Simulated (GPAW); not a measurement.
The system is CoO.

```xyz
2
Lattice="0.0000 2.1315 2.1315 2.1315 0.0000 2.1315 2.1315 2.1315 0.0000" Properties=species:S:1:pos:R:3 pbc="T T T"
Co    0.0000    0.0000    0.0000
O     2.1315    2.1315    2.1315
```

```yaml
Program: GPAW 26.7.0
Task: relaxation of cell and atoms
Functional: PBEsol
Dispersion: D4
Potentials_or_basis: PAW data sets generated in the run's folder for this functional
Cutoff: 800 eV
Basis: pw
k_mesh: 9 × 9 × 9
Occupations: fermi-dirac, width 0.05 eV
Spin: collinear spin, ferromagnetic start
Starting_moments: "[2.0, 0.0] μB"
```

At the start: pressure -11.9 GPa; volume 9.68 Å³/atom.

Task: Where does the relaxation end?

Result: Over 4 steps the energy falls by 25.8 meV/atom and the volume is 9.02 Å³/atom (-6.9 %); space group Fm-3m (No. 225, to 0.05 Å); moment 2.74 μB per cell.

The path:
```tsv
step	energy change (eV)	largest force (eV/Å)	pressure (GPa)	volume (Å³)
1	0.0000	0.0000	-11.92	19.37
2	-0.0191	0.0000	-9.62	19.07
3	-0.0514	0.0000	0.76	17.96
4	-0.0516	0.0000	-0.12	18.04
```

Final structure:
```yaml
crystal:
  lattice:
    - [0.00003, 2.08155, 2.08155]
    - [2.08155, 0.00003, 2.08155]
    - [2.08155, 2.08155, 0.00003]
  atoms:
    - { symbol: Co, position: [0.00000, 0.00000, 0.00000] }
    - { symbol: O, position: [0.50000, 0.50000, 0.50000] }
```

Caveat: each step starts from the last one's moments, so a moment once lost doesn't come back; the real-space grid changes only in steps as the cell moves; a cell with one magnetic atom can't hold antiferromagnetic order, which such compounds often take; pairwise dispersion overbinds metals, which lowers pressure and volume.

Timing: the PBEsol+D4 cell relaxation behind this (2 atoms in its input) took 2.7 min (wall time) on one thread of Arm Neoverse V2. The host was shared with other jobs, which can slow a run.
